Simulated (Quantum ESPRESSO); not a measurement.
Crystal: SnS.

```
Sn S
1.0
    11.20000    0.00000    0.00000
     0.00000    3.98700    0.00000
     0.00000    0.00000    4.33400
Sn S
4 4
Direct
  0.88060 0.75000 0.88020
  0.61940 0.25000 0.38020
  0.38060 0.75000 0.61980
  0.11940 0.25000 0.11980
  0.14920 0.75000 0.52070
  0.35080 0.25000 0.02070
  0.64920 0.75000 0.97930
  0.85080 0.25000 0.47930
```

* Program: Quantum ESPRESSO 7.5
* Task: single point
* Functional: PBE
* Potentials or basis: SSSP 1.3 efficiency PBE
* Cutoff: 816 eV
* Density cutoff: 6531 eV
* k mesh: 3 × 7 × 6
* Occupations: fermi-dirac, width 0.05 eV
* Spin: no spin polarisation

On this cell: pressure 2.4 GPa; largest force 0.143 eV/Å; band gap on the k mesh 0.95 eV, indirect (least direct gap 1.02 eV).

The same run follows on a disturbed copy (atoms moved at random, drawn with an rms of 0.05 Å):

```
CELL_PARAMETERS angstrom
11.20000 0.00000 0.00000
0.00000 3.98700 0.00000
0.00000 0.00000 4.33400
ATOMIC_POSITIONS crystal
Sn 0.87733 0.75044 0.87357
Sn 0.61899 0.25581 0.37851
Sn 0.38143 0.74607 0.62687
Sn 0.11992 0.25227 0.11504
S 0.15252 0.74190 0.52677
S 0.34550 0.24503 0.01606
S 0.64773 0.73995 0.96751
S 0.85623 0.26062 0.48079
```

Task: What changes?

Result: The energy moves by +8.2 meV/atom; pressure 2.7 GPa; largest force 0.620 eV/Å; band gap on the k mesh 0.88 eV, indirect (least direct gap 1.02 eV).

Forces on the atoms (eV/Å):
```
Sn   0.385  0.110  0.285
Sn   0.110 -0.117  0.004
Sn   0.095  0.002 -0.228
Sn  -0.463 -0.075  0.084
S   -0.208  0.107 -0.113
S    0.582 -0.012  0.213
S   -0.225  0.197  0.077
S   -0.277 -0.212 -0.323
```

Stress tensor (GPa, compression positive):
```
 3.21 -0.06 -0.14
-0.06  2.48  0.15
-0.14  0.15  2.36
```

Caveats: spin-orbit coupling is left out, which moves the levels of the heavy elements; an odd mesh through Γ misses points on the zone boundary, where band edges often lie.

Of two timed runs behind this (PBE single point; inputs of 8 atoms), the shorter needed 4.4 min of wall time and the longer 9.1 min, on 2 MPI ranks of Arm Neoverse V1. Launch command of the longer: `OMP_NUM_THREADS=1 mpirun -n 2 pw.x -nk 2 -in pw.in > pw.out`. The hosts were shared with other jobs.
